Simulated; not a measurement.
AlP:

```
P Al
1.0
     0.00000    2.72550    2.72550
     2.72550    0.00000    2.72550
     2.72550    2.72550    0.00000
P Al
1 1
Direct
  0.75000 0.75000 0.75000
  0.00000 0.00000 0.00000
```

Base run:

| Quantity | Value |
| --- | --- |
| Program | unnamed code |
| Functional | PBE |
| Potentials or basis | all-electron LAPW, scalar-relativistic |
| Cutoff | 218 eV (chosen from the basis error) |
| Basis error allowed | 0.001 eV/atom |
| k mesh | 8 × 8 × 8 |
| Occupations | fermi-dirac, width 0.05 eV |
| Spin | no spin polarisation |

Its results: band gap on the k mesh 1.57 eV, indirect (least direct gap 3.34 eV); pressure 2.7 GPa.

Q: The run is repeated on the same cell with these changes: functional from PBE to PBEsol. What comes out?

A: Band gap on the k mesh 1.43 eV, indirect (least direct gap 3.24 eV); pressure 0.9 GPa.

PBEsol binds more tightly than PBE, so the same cell stands under less pressure.

Wall times with 2 atoms in the input: PBE single point, 5 s on one thread of Arm Neoverse V2; PBEsol band structure, 8.3 s on one thread of Arm Neoverse V1. Each time covers all that its run computed. The hosts were shared, and the program was a development build.
